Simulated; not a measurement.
CO on a (100) slab of ZrN (Fm-3m (No. 225)), 3 planes, outer planes ZrN (top) and ZrN (bottom), 1 a cell of 41.6 Å², relaxed and still whole (its atoms last):

```
CELL_PARAMETERS angstrom
6.44759 0.00000 0.00000
0.00000 6.44759 0.00000
0.00000 0.00000 22.55914
ATOMIC_POSITIONS crystal
Zr 0.25000 0.25000 0.35462
Zr 0.25000 0.75000 0.35462
Zr 0.75000 0.25000 0.35462
Zr 0.75000 0.75000 0.35462
N 0.50000 0.50000 0.35462
N 0.50000 0.00000 0.35462
N 0.00000 0.50000 0.35462
N 0.00000 0.00000 0.35462
Zr 0.49864 0.49863 0.45444
Zr 0.49864 0.00139 0.45444
Zr 0.00139 0.49863 0.45444
Zr 0.00139 0.00139 0.45444
N 0.75002 0.75001 0.45187
N 0.75001 0.25000 0.45294
N 0.25001 0.75001 0.45294
N 0.25001 0.25001 0.44946
Zr 0.75008 0.75004 0.54950
Zr 0.75000 0.25003 0.54978
Zr 0.25008 0.75000 0.54978
Zr 0.25008 0.25002 0.55421
N 0.99707 0.99706 0.55745
N 0.99708 0.50296 0.55745
N 0.50302 0.99701 0.55745
N 0.50302 0.50301 0.55745
C 0.24993 0.25019 0.65575
O 0.25013 0.25023 0.70690
```

Computed with an electronic-structure code, DFT PBE+D3(BJ), scalar-relativistic, plane waves, PAW. Settings: cutoff 420 eV, Γ-centred mesh 3×3×1 on the computed 26-atom cell, Gaussian smearing of 0.10 eV; no spin polarisation. The cell repeats along c with a dipole correction in the vacuum.

It binds with 0.99 eV a molecule against the clean slab and the free molecule (no zero-point or thermal terms); its shortest contact is C–Zr 2.29 Å. Take first-order desorption with no barrier to adsorption, no reaction on the face and an assumed prefactor of 10^13 s⁻¹.

(1) How long does a molecule stay at 473 K?

(2) Where does its peak lie in a desorption experiment heated at 5 K/s?

(3) Is this physisorption or chemisorption?

The molecule may also break up before it leaves, which wasn't tried.

Results:

(1) τ = ν⁻¹·exp(E/k_BT) with k_BT = 0.0408 eV: E/k_BT = 24.3, so τ ≈ 4×10^-3 s. At about one hit a site a second (10⁻⁶ mbar) the coverage is near τ × 1 s⁻¹, so a layer needs roughly 3×10^-4 mbar.

(2) The peak obeys E/(k_B·T_p²) = (ν/β)·exp(−E/k_BT_p). Solving gives T_p ≈ 373 K (E/k_BT_p = 30.8). An error of 0.1 eV in E moves it by about 38 K, and larger molecules have larger prefactors, which lowers it.

(3) The tightest contact, C–Zr 2.29 Å, is 0.91 times the sum of covalent radii, and deformation and lateral interaction add up to +0.17 eV. This is chemisorption.

Wall-clock times, where recorded: PBE+D3(BJ) cell relaxation (2 atoms), 3.6 s on 4 threads; PBE+D3(BJ) single point (3 runs, 2 to 26 atoms), 3.9 to 39 s each on 4 threads; PBE+D3(BJ) relaxation (4 runs, 2 to 26 atoms), 44 s to 17 min each on 1 to 4 threads. They ran on various Arm Neoverse and Intel Xeon processors (where recorded). Launch command of the longest: `dft run input.yaml --threads 4 --pin off --max-ram 10240MiB --backend cpu --events-out ev --progress --plain --runs-dir out`. This isn't a like-for-like benchmark. Some hosts were shared with other jobs. The program was a development build.
